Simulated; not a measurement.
Calculation for Mo2N: DFT, LDA, PAW with the program's default frozen-core files, scalar-relativistic. This run: holes in Mo by PAW files.

The cell is entry 1541975 of the Crystallography Open Database, unrelaxed.

Command: `dft run input.yaml --threads 2 --pin off --max-ram 5120MiB --backend cpu --events-out ev --progress --plain --runs-dir out` It took 22 s on 2 threads of Intel(R) Xeon(R) Platinum 8259CL CPU @ 2.50GHz (Skylake/Cascade Lake) (shared host), peak memory 0.61 GiB.

```yaml
crystal:
  lattice:
    - [-2.1, 2.1, 4.0]
    - [2.1, -2.1, 4.0]
    - [2.1, 2.1, -4.0]
  atoms:
    - { symbol: Mo, position: [0.258, 0.258, 0.0] }
    - { symbol: Mo, position: [0.008, 0.508, 0.5] }
    - { symbol: Mo, position: [0.492, 0.992, 0.5] }
    - { symbol: Mo, position: [0.742, 0.742, 0.0] }
    - { symbol: "N", position: [0.0, 0.0, 0.0] }
    - { symbol: "N", position: [0.75, 0.25, 0.5] }
kpoints:
  mp_grid: { grid: [9, 9, 9] }
scf:
  occupations: { method: fermi_dirac, width: 0.0816 }
hamiltonian:
  xc: lda
  pseudopotentials: { kind: paw }
output:
  forces: true
  stress: true
  eigenvalues: true
  core_levels:
    shells: { Mo: ["2p"] }
    counted_from: fermi_level
    add_spin: false
```

Output:

```
Engine: dft
Pseudopotentials: kind: paw
Pseudopotential: Mo, paw, valence charge 14, recommended cutoff 420 eV (normal), Mo.paw
Pseudopotential: N, paw, valence charge 5, recommended cutoff 420 eV (normal), N.paw
Functional definition: SPW92
  exchange = slater_x
  correlation = pw_c
Crystal: 6 atoms, lattice volume = 70.560 Å³
Basis set: ecut = 420 eV, 1345 PW (Γ)
Bands: 40, of which v1, the nominal top of the filled ones, is band 33 counted from 1 (32 counted from 0)
Symmetry: 16 space group operations
Space group: I41/amd (ITA 141), of the structure as read, at distance tolerance 4.1e-5 Å
k-points: 75 of 729
Non-local potential: Mo, projectors of the file, l = 0: 3, l = 1: 2, l = 2: 2, l = 3: 1
Non-local potential: N, projectors of the file, l = 0: 2, l = 1: 2, l = 2: 1
PAW form: soft (Blöchl's): semilocal exchange-correlation on the pseudo side does not see the compensation charge
PAW frozen core: Mo, regenerated for the run's functional, and the local potential with it (the file was generated under x = pbe(κ = 0.804, μ = 0.2195149727645171), c = pbe(β = 0.06672455060314922))
PAW frozen core: N, regenerated for the run's functional, and the local potential with it (the file was generated under x = pbe(κ = 0.804, μ = 0.2195149727645171), c = pbe(β = 0.06672455060314922))
PAW one-centre angular grid: Mo, 590 points (default); XC on 64 Gauss nodes
PAW one-centre angular grid: N, 110 points (default); XC on 64 Gauss nodes
Initial density: superposition of atomic densities (neutral atoms: chi_scale 0, normalization atom), corrected by the library's trained network
Initial wavefunctions: pseudopotential atomic-orbital guess
Functional: x = slater, c = lda
SCF iter   1: F=—  HF=-20121.917694 eV  |F-HF|=—  |Δ(HF+E_count)|=         —  Δρ=1.03e-2  dr2=5.01e-2  ethr=1.77e-3  ⟨swp⟩=5.4  Hψ=10965  notcnv=0
preconditioner: auto → Kerker (q_TF=auto, 2.698 Å⁻¹)  [metal: Δε(μ)=0.006 eV  Ē_g=7.150 eV  σ=0.082 eV  W_gap=0.02  n_scr=22 (ndim 8)  ℏωp=25.8 eV  f_vac=0.000  D(μ)=4.06/eV (n_scr^D=36)]
SCF iter   2: F=—  HF=-20121.910310 eV  |F-HF|=—  |Δ(HF+E_count)|=   7.38e-3  Δρ=4.88e-3  dr2=8.62e-3  ethr=7.59e-5  ⟨swp⟩=1.1  Hψ=3605  notcnv=0
SCF iter   3: F=—  HF=-20121.909049 eV  |F-HF|=—  |Δ(HF+E_count)|=   1.26e-3  Δρ=9.56e-4  dr2=2.92e-4  ethr=1.31e-5  ⟨swp⟩=2.0  Hψ=3785  notcnv=0
SCF iter   4: F=—  HF=-20121.909008 eV  |F-HF|=—  |Δ(HF+E_count)|=   4.16e-5  Δρ=1.26e-4  dr2=6.76e-6  ethr=4.43e-7  ⟨swp⟩=2.1  Hψ=3649  notcnv=0
SCF iter   5: F=—  HF=-20121.909004 eV  |F-HF|=—  |Δ(HF+E_count)|=   3.20e-6  Δρ=2.32e-5  dr2=3.28e-7  ethr=1.02e-8  ⟨swp⟩=2.2  Hψ=4258  notcnv=0
SCF iter   6: F=-20121.909004 eV  HF=-20121.909004 eV  |F-HF|=6.22e-9  |Δ(HF+E_count)|=   4.64e-8  Δρ=4.18e-6  dr2=1.36e-8  ethr=1.52e-10  ⟨swp⟩=5.0  Hψ=10822  notcnv=0
SCF 1 converged in 6 iterations: F = -20121.909004 eV  dr2 = 1.36e-8
  greatest PAW one-centre occupation: 0.999 electrons in one spin orbital (limit 2), on the Mo atom at site 2 (counted from 0), in its partial waves of l = 0
── core hole 1/1: 2p of Mo 0 ──
── 2p of Mo 0: 2544.605 eV over the cell without the hole, in 9 iterations ──
SCF converged after 6 iterations
Free energy (F): -20121.909004 eV
Harris-Foulkes:  -20121.909004 eV  (|F-HF|=6.22e-9)
Internal energy: -20121.821058 eV  (E = F + TS)
E sigma→0 (E₀):  -20121.865031 eV
Entropy (-TS):   -0.087947 eV (-14.658 meV/atom)
Fermi energy:    21.174221 eV
--- Per-component energies (eV) ---
  E_band       = -144.771140
  E_kinetic    = 2037.508076
  E_local      = -3382.624188  (includes V_loc(G=0)·N_el)
  E_nonlocal   = 684.072897
  E_hartree    = 1108.451443
  E_xc         = -852.027003
  E_vxc        = -1071.137961  (∫ρ·V_xc dr)
  E_paw        = -12593.788277  (= ΣΔE_a)
  E_vpaw       = -629.492259  (= ΣTr[D̂ρ^β])
  E_aug_tail   = 0.000417  (compensation charges beyond the density's cutoff)
  E_ewald      = -7125.465775
  E_core_change = 2.051353  (= ΣΔE_core)
  E_smearing   = -0.087947  (= −TS)
  E_closure    = -0.000000  (closes the sum)
  Σ components = -20121.909004   (vs F -20121.909004, Δ=0.00e0)
--- Forces (eV/Å), atoms counted from 1 ---
  atom   1  Mo    -0.00000000     0.00000000     0.14853255
  atom   2  Mo     0.00000000     0.00000000     0.14853255
  atom   3  Mo    -0.00000000     0.00000000    -0.14853255
  atom   4  Mo     0.00000000    -0.00000000    -0.14853255
  atom   5  N      0.00000000    -0.00000000     0.00000000
  atom   6  N      0.00000000     0.00000000     0.00000000
  max |Σ_I F_I| component: 2.78e-17 eV/Å
--- Stress (GPa, compression-positive) ---
       -4.257971      -0.000000      -0.000000
       -0.000000      -4.257971      -0.000000
        0.000000      -0.000000      -4.106523
  P = ⅓ Tr σ = -4.2075 GPa (-42.075 kbar)
--- Band table (eV; the first three rows and the last of 75) ---
  k-point 0: bands = ["-40.4166", "-40.2058", "-40.2009", "-40.1712", "-15.0566", "-14.8075", "-14.8075", "-14.7795", "-14.7795", "-14.5168", "-14.5035", "-14.3065", "-14.3065", "-14.0697", "-13.8783", "-13.8783", "3.6344", "4.1601", "14.1884", "15.1964", "15.1964", "15.3181", "15.6765", "15.6913", "15.6913", "15.8681", "16.6211", "18.9931", "18.9931", "19.5720", "20.3182", "20.3182", "20.5146", "20.5146", "20.8737", "21.4230", "22.9491", "23.3909", "23.7869", "23.8725"]
  k-point 1: bands = ["-40.4041", "-40.2109", "-40.2063", "-40.1733", "-15.0249", "-14.8913", "-14.8787", "-14.7619", "-14.7273", "-14.5061", "-14.4488", "-14.2817", "-14.2770", "-14.0943", "-13.9374", "-13.8799", "3.8141", "4.3105", "14.0284", "14.4958", "14.7865", "15.2690", "15.4201", "15.4770", "15.9265", "16.3366", "16.8640", "18.8703", "19.1174", "19.3673", "19.6878", "20.2143", "20.5237", "20.5575", "21.8522", "21.8776", "22.4255", "23.3225", "23.6248", "23.8090"]
  k-point 2: bands = ["-40.3697", "-40.2237", "-40.2200", "-40.1811", "-15.0477", "-15.0434", "-14.9328", "-14.6494", "-14.5992", "-14.5800", "-14.4012", "-14.2014", "-14.2005", "-14.1582", "-14.0499", "-13.8844", "4.2966", "4.7096", "13.5401", "13.5540", "14.0884", "14.4585", "14.6570", "15.0946", "16.5862", "16.9761", "17.7196", "18.5993", "19.0997", "19.2825", "19.4913", "19.7989", "20.8676", "21.2082", "21.3248", "22.4166", "22.5126", "22.7294", "23.4694", "23.7529"]
  k-point 74: bands = ["-40.2943", "-40.2939", "-40.2080", "-40.2007", "-15.0533", "-15.0510", "-14.6812", "-14.6303", "-14.5665", "-14.5138", "-14.4922", "-14.4596", "-14.1784", "-14.1451", "-13.9651", "-13.9606", "4.0326", "4.0413", "14.2227", "14.3949", "15.1778", "15.2603", "16.0768", "16.0904", "16.1354", "16.4012", "16.5501", "16.5524", "17.6083", "17.8589", "21.2124", "21.2135", "21.2671", "21.2705", "22.0174", "22.1267", "22.9648", "23.2660", "23.6308", "23.8042"]
--- Core levels from the Fermi level (as output.core_levels.counted_from types it; a hole's nearest image at 4.2 Å) ---
  the holes have no spin, as output.core_levels.add_spin types it
  atom         alike  shell      binding/eV   shift/eV difference/eV images/eV   SCF
  Mo 0             4     2p        2544.605     +0.000      2544.605         –     9
  the dataset of Mo with a 2p hole: scattering error 0.007 eV; free atom: scalar-relativistic, large and small components
  the two lines of Mo's 2p: 2p1/2 +69.850 eV and 2p3/2 -34.925 eV off its levels, 1 : 2 in strength
```

The PAW files were made under PBE.
